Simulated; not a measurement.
TlBi2:

```
Bi Tl
1.0
     5.70866    0.00000    0.00000
    -2.85433    4.94385    0.00000
     0.00000    0.00000    3.39376
Bi Tl
2 1
Direct
  0.33333 0.66667 0.50000
  0.66667 0.33333 0.50000
  0.00000 0.00000 0.00000
```

The cell is a database's computed one.

Base run:

```yaml
Program: an electronic-structure code
Functional: PBEsol
Potentials_or_basis: all-electron LAPW, scalar-relativistic
Cutoff: 178 eV
Density_cutoff: 710 eV
Basis_error_allowed: 0.001 eV/atom
k_mesh: 6 × 6 × 8
Occupations: fermi-dirac, width 0.05 eV
Spin: no spin polarisation
```

Its results: pressure -1.9 GPa.

Q: The run is repeated on the same cell with these changes: functional from PBEsol to LDA; basis error allowed from 0.001 eV/atom to 0.002 eV/atom. What comes out?

A: Pressure -3.2 GPa.

Not every run made on this cell is shown here.

Wall times with 3 atoms in the input: PBEsol single point, 14 s; LDA band structure, 21 s. They ran on 2 threads of Arm Neoverse V2. The times give a sense of scale, and aren't a controlled comparison. The hosts were shared with other jobs. The program was a development build.
